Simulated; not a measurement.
S in place of Se: SnSe2 and SnS2

Method: DFT PBE+D3(BJ), scalar-relativistic, plane waves, PAW. Settings: cutoff 420 eV, Γ-centred meshes spaced at most about 0.3 Å⁻¹ (2π included), Gaussian smearing. No spin polarisation.

Energies over the elements count from the elements' standard structures at the same level, with no fitted energy shifts. The references include grey tin.

SnSe2 in the cadmium iodide type (P-3m1 (No. 164); COD) has a = 3.842 Å, c = 5.992 Å, 25.53 Å³/atom, shortest distance 2.73 Å (Sn–Se), formation energy -0.370 eV/atom, a gap of 0.46 eV on its mesh:

```cif
data_structure
_symmetry_space_group_name_H-M 'P-3m1'
_symmetry_Int_Tables_number 164
_cell_length_a 3.8421
_cell_length_b 3.8421
_cell_length_c 5.9919
_cell_angle_alpha 90.000
_cell_angle_beta 90.000
_cell_angle_gamma 120.000
_cell_volume 76.60
loop_
_atom_site_label
_atom_site_type_symbol
_atom_site_symmetry_multiplicity
_atom_site_Wyckoff_symbol
_atom_site_fract_x
_atom_site_fract_y
_atom_site_fract_z
_atom_site_occupancy
Sn1 Sn 1 a 0.00000 0.00000 0.00000 1
Se1 Se 2 d 0.66667 0.33333 0.73386 1
```

Problem. Predict cell, gap and energy of SnS2 in the same type.

Solution. SnS2 (COD) has a = 3.668 Å, c = 5.827 Å, 22.63 Å³/atom, shortest distance 2.58 Å (Sn–S), formation energy -0.462 eV/atom, a gap of 1.28 eV on its mesh. The volume per atom changes by -11.4 % and the formation energy by -0.092 eV/atom (from unrounded values). The gap widens by 0.82 eV. The covalent radius goes from 1.20 Å (Se) to 1.05 Å (S), a change of -0.15 Å, and the nearest contact of that site goes from 2.73 Å (Se–Sn) to 2.58 Å (S–Sn); the electronegativity goes from 2.55 to 2.58.

```xyz
3
Lattice="3.6682 0.0000 0.0000 -1.8341 3.1767 0.0000 0.0000 0.0000 5.8272" Properties=species:S:1:pos:R:3 pbc="T T T"
Sn    0.0000    0.0000    0.0000
S     0.0000    2.1178    1.4786
S     1.8341    1.0589    4.3486
```

Kohn–Sham gaps at this level usually fall short of measured ones. A negative formation energy doesn't yet make a cell stable against other compositions.

Replacing Se with S shortens the Sn–chalcogen bond by as much as the covalent radii suggest, and the cell contracts proportionally more along a than along c. The coordinates show that the shorter c comes from thinner layers, while the space between them even widens slightly. Weaker attraction between the less polarisable S layers is one possible reason, the description of dispersion another.

The wider gap can hardly be read from the electronegativities, which are almost equal. In these Sn(IV) compounds the valence band edge is mainly chalcogen p, and the conduction band edge is an antibonding mix of Sn 5s and chalcogen p. The S 3p level lies deeper than Se 4p, which lowers the valence edge, and the shorter bond probably also pushes the antibonding states up. The more negative formation energy fits stronger, somewhat more polar Sn–S bonds. How much of the gap widening is due to the anion's levels and how much to the smaller cell can't be separated with both compounds only at their own geometries.
